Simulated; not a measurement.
**W3N4: compression at zero temperature**

One table from this session's results is given with a row withheld; the runs are named, their logs left out.

Computed with an electronic-structure code (DFT PBEsol, scalar-relativistic, plane waves, PAW, unless a step's input says otherwise).

3 further runs of the same task are left out: 3 set aside as unsound or not needed.

## The structure to begin with

It takes space group Pm-3m (No. 221, cubic). Conventional cell: a = 4.180 Å, b = 4.180 Å, c = 4.180 Å, α = 90.00°, β = 90.00°, γ = 90.00°. W (site symmetry 4/mmm) has 6 N at 2.09 Å as nearest neighbours. N (site symmetry m-3m) is surrounded by 6 W at 2.09 Å. N (site symmetry 4/mmm) is surrounded by 4 W at 2.09 Å.

Structure file:

```cif
data_structure
_symmetry_space_group_name_H-M 'P 1'
_symmetry_Int_Tables_number 1
_cell_length_a 4.1799
_cell_length_b 4.1799
_cell_length_c 4.1799
_cell_angle_alpha 90.000
_cell_angle_beta 90.000
_cell_angle_gamma 90.000
_cell_volume 73.03
loop_
_atom_site_label
_atom_site_type_symbol
_atom_site_fract_x
_atom_site_fract_y
_atom_site_fract_z
_atom_site_occupancy
W1 W 0.50000 0.50000 0.00000 1
W2 W 0.00000 0.50000 0.50000 1
W3 W 0.50000 0.00000 0.50000 1
N1 N 0.50000 0.50000 0.50000 1
N2 N 0.50000 0.00000 0.00000 1
N3 N 0.00000 0.50000 0.00000 1
N4 N 0.00000 0.00000 0.50000 1
```

This cell was relaxed beforehand with the same method: volume 10.43 Å³/atom, gap on the mesh none (metal).

Set-up of the first run:

The input, input.yaml:

```yaml
crystal:
  lattice:
    - [4.2194461598, 0.0, 0.0]
    - [0.0, 4.2194461598, 0.0]
    - [0.0, 0.0, 4.2194461598]
  atoms:
    - { symbol: W, position: [0.5, 0.5, 0.0] }
    - { symbol: W, position: [0.0, 0.5, 0.5] }
    - { symbol: W, position: [0.5, 0.0, 0.5] }
    - { symbol: "N", position: [0.5, 0.5, 0.5] }
    - { symbol: "N", position: [0.5, 0.0, 0.0] }
    - { symbol: "N", position: [0.0, 0.5, 0.0] }
    - { symbol: "N", position: [0.0, 0.0, 0.5] }
basis:
  ecutwfc: 420
kpoints:
  mp_grid: { grid: [8, 8, 8] }
hamiltonian:
  xc: pbesol
scf:
  occupations: { method: gaussian, width: 0.1 }
output:
  forces: true
  stress: true
  eigenvalues: true
relax:
  adjacent_minimum: "off"
  f_tol: 0.008
  max_steps: 50
  cell: { stress_tol: 0.08, p_target: -3.0 }
```

Launch:

```
> dft run input.yaml --threads 2 --pin off --max-ram 5120MiB --backend cpu --events-out ev --progress --plain --runs-dir out
```

Steps of the session up to this table: Relaxing at -3 GPa; 3 GPa; Relaxing at 8 GPa; Relaxing at 15 GPa; Target pressure 30 GPa.

One table of the session follows, with a row left open; its other results are not shown here.

Lengths are those of the vectors of the cell that was run:

| P (GPa) | V (Å³/atom) | a (Å) | b (Å) | c (Å) | ΔH (eV/atom) |
| --- | --- | --- | --- | --- | --- |
| -3 | 10.52 | 4.191 | 4.191 | 4.191 | -0.196 |
| 0 | 10.43 | 4.180 | 4.180 | 4.180 | 0.000 |
| 3 | 10.35 | 4.169 | 4.169 | 4.169 | 0.195 |
| 8 | ? | ? | ? | ? | ? |
| 15 | 10.05 | 4.129 | 4.129 | 4.129 | 0.958 |
| 30 | 9.74 | 4.085 | 4.085 | 4.085 | 1.884 |

**Question.** Estimate the row for P (GPa) = 8.

Worked estimate for «V (Å³/atom)». A straight line through the neighbours (3, 10.35) and (15, 10.05) gives 10.35 + (10.05 − 10.35) × (8 − 3) / (15 − 3) = 10.22; a parabola fitted to 4 rows on both sides gives 10.22.

As computed: V (Å³/atom): 10.22; a (Å): 4.152; b (Å): 4.152; c (Å): 4.152; ΔH (eV/atom): 0.515. In «V (Å³/atom)» the line misses by 0.00 and the parabola by 0.00.

ΔH is E + PV over the energy at zero pressure; a, b and c are the vectors of the computed cell. 

Limits of these values: Other structures may take over in this range; these runs cannot find them.

Time and hardware: 6 timed runs behind this (inputs of 7 atoms) took 9.3 to 24 s of wall time each (median 12 s), on 2 threads of Arm Neoverse V1 or Intel Xeon Platinum 8375C (Ice Lake). Among them: PBEsol cell relaxation, 14 s. The hosts were shared, and the program was a development build.
